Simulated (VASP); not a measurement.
Runs of VASP 6.6.1 on SrFeO3. Symmetry: Pm-3m, No. 221, cubic system. The conventional cell has a = 3.829 Å, b = 3.829 Å, c = 3.829 Å, α = 90.00°, β = 90.00°, γ = 90.00°. Around Sr (site symmetry m-3m) lie 12 O at 2.71 Å. Around Fe (site symmetry m-3m) lie 6 O at 1.91 Å. Around O (site symmetry 4/mmm) lie 2 Fe at 1.91 Å. The cell is a database's computed one.

```tsv
cell	target pressure	gap on the mesh (eV)	pressure (GPa)	moment (μB)
relaxed to 5 GPa	5 GPa	none	5.0	3.09
relaxed to 10 GPa	10 GPa	none	9.9	3.09
relaxed to 20 GPa	20 GPa	none	20.0	3.09
relaxed to 2 GPa	2 GPa	none	2.0	3.09
relaxed to 30 GPa	30 GPa	none	30.0	(a)
relaxed	-	none	0.0	3.10
```

Alike in all rows: task relaxation of cell and atoms; level PBE; potentials or basis VASP PAW PBE potentials, release 64 (Sr_sv, Fe, O); spin collinear, ferromagnetic start; k mesh 5 × 5 × 5; cutoff (eV) 600; smearing fermi-dirac 0.05 eV.

Question: Fill in the values left out.

Answer: (a) 3.05.

Caveats: a cell with one magnetic atom can't hold antiferromagnetic order, which such compounds often take; semilocal functionals often make such compounds metallic where correlation or magnetic order opens a gap, which also shifts bond lengths; the cell is relaxed towards a set pressure, so the enthalpy falls and the energy may rise (some runs).

A k mesh can miss the band edges, and the runs leave out spin-orbit coupling on Sr.

A gap of «none» marks a metal or a gap under the smearing width.

Run times: 6 timed runs behind this (PBE cell relaxation; inputs of 5 atoms) took 49 s to 1.9 min of wall time each (median 56 s), on one MPI rank of Intel Xeon 6975P-C (Granite Rapids). Launch command: `mpirun -np 1 vasp_std > vasp.out`. The hosts were shared with other jobs, which can slow a run.
